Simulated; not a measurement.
## Stress against strain in GaP

```xyz
2
Lattice="0.0000 2.7252 2.7252 2.7252 0.0000 2.7252 2.7252 2.7252 0.0000" Properties=species:S:1:pos:R:3 pbc="T T T"
Ga    0.0000    0.0000    0.0000
P     4.0879    4.0879    4.0879
```

Atom numbers follow the list: Ga1, P2.

The geometry is COD entry 9008846, unchecked; take it as a test cell.

Level of theory: DFT, LDA, all-electron LAPW, scalar-relativistic.

Numerical set-up: a Γ-centred 10×10×10 k mesh, Fermi–Dirac smearing of 0.05 eV, basis error target 0.5 meV/atom, no spin polarisation.

The strain is applied along the Cartesian axes of the cell as listed (the other components stay zero). Fractional coordinates are held (clamped ions).

σ is the change of stress from the unstrained cell, whose pressure is -2.73 GPa (positive in compression); in σ tension is positive, so slopes are stress–strain coefficients at that pressure.

Only quantities that a quadratic follows smoothly over the whole series are listed; rougher ones are left out.

| εxx = εyy | σzz (GPa) | σxx (GPa) |
| --- | --- | --- |
| -0.0300 | -3.72 | -6.26 |
| -0.0200 | -2.33 | -3.98 |
| -0.0100 | -1.10 | -1.90 |
| 0.0000 | 0.00 | 0.00 |
| 0.0200 | 1.82 | 3.29 |
| 0.0300 | 2.56 | 4.70 |

Q: Fit the series and read off the stiffness at zero strain.

A: Least-squares fits y = p0 + p1 x + p2 x² to the rows give σzz (GPa): p1 = 104, p2 = -650; σxx (GPa): p1 = 182, p2 = -870. So 2 C12 = 104 GPa and C11 + C12 = 182 GPa.

Q: One run, at εxx = εyy = 0.0100, is withheld. Predict its row.

A: The fits give 0.98, 1.74; the run gave 0.97, 1.72.

Time and hardware: 7 timed runs behind this (inputs of 2 atoms) took 22 to 45 s of wall time each (median 31 s), on one thread of Arm Neoverse V2 or Intel Xeon Platinum 8375C (Ice Lake). Launch command: `dft run input.yaml --threads 1 --pin off --max-ram 3072MiB --backend cpu --events-out ev --progress --plain --runs-dir out`. The hosts were shared with other jobs. The program was a development build.
